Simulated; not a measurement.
The system is GaGeTe.

```xyz
6
Lattice="2.0361 1.1755 12.0049 -2.0361 1.1755 12.0049 0.0000 -2.3511 12.0049" Properties=species:S:1:pos:R:3 pbc="T T T"
Te    0.0000    0.0000   31.9222
Te    0.0000    0.0000    4.0925
Ge    0.0000    0.0000   24.4095
Ge    0.0000    0.0000   11.6053
Ga    0.0000    0.0000   26.8456
Ga    0.0000    0.0000    9.1691
```

The cell is a database's computed one.

```yaml
Program: an electronic-structure code
Task: relaxation of cell and atoms
Functional: PBE
Dispersion: D4
Potentials_or_basis: built-in PAW
Cutoff: "420 eV (not typed: the program's choice for these potentials)"
k_mesh: 8 × 8 × 8
Occupations: fermi-dirac, width 0.05 eV
Spin: no spin polarisation
```

At the start: volume 28.73 Å³/atom.

Where does the relaxation end?

It ends after 7 steps and the volume is 27.29 Å³/atom (-5.0 %); space group R-3m (No. 166, to 0.05 Å).

The path:
```tsv
step	energy change (eV)	largest force (eV/Å)	volume (Å³)
1	0.0000	0.2051	172.40
2	-0.0339	0.2740	165.65
3	-0.0547	0.0859	164.31
4	-0.0572	0.0054	163.98
5	-0.0557	0.0054	163.98
6	-0.0557	0.0039	163.72
7	-0.0557	0.0039	163.72
```

Final structure:
```
CELL_PARAMETERS angstrom
2.02963 1.17181 11.47295
-2.02963 1.17181 11.47295
0.00000 -2.34361 11.47295
ATOMIC_POSITIONS crystal
Te 0.88041 0.88041 0.88041
Te 0.11959 0.11959 0.11959
Ge 0.67830 0.67830 0.67830
Ge 0.32170 0.32170 0.32170
Ga 0.74914 0.74914 0.74914
Ga 0.25086 0.25086 0.25086
```

Caveat: the plane-wave basis is chosen anew once the cell has moved, so the energies of steps on either side of that aren't comparable; pairwise dispersion overbinds metals, which lowers pressure and volume.

Cost: the PBE+D4 cell relaxation behind this (6 atoms in its input) took 1.8 min on 2 threads of Arm Neoverse V2, with a peak memory of 0.76 GiB. Command: `dft run input.yaml --threads 2 --pin off --max-ram 5632MiB --backend cpu --events-out ev --progress --plain --runs-dir out`. The host was shared, so the time is rough. The program was a development build.
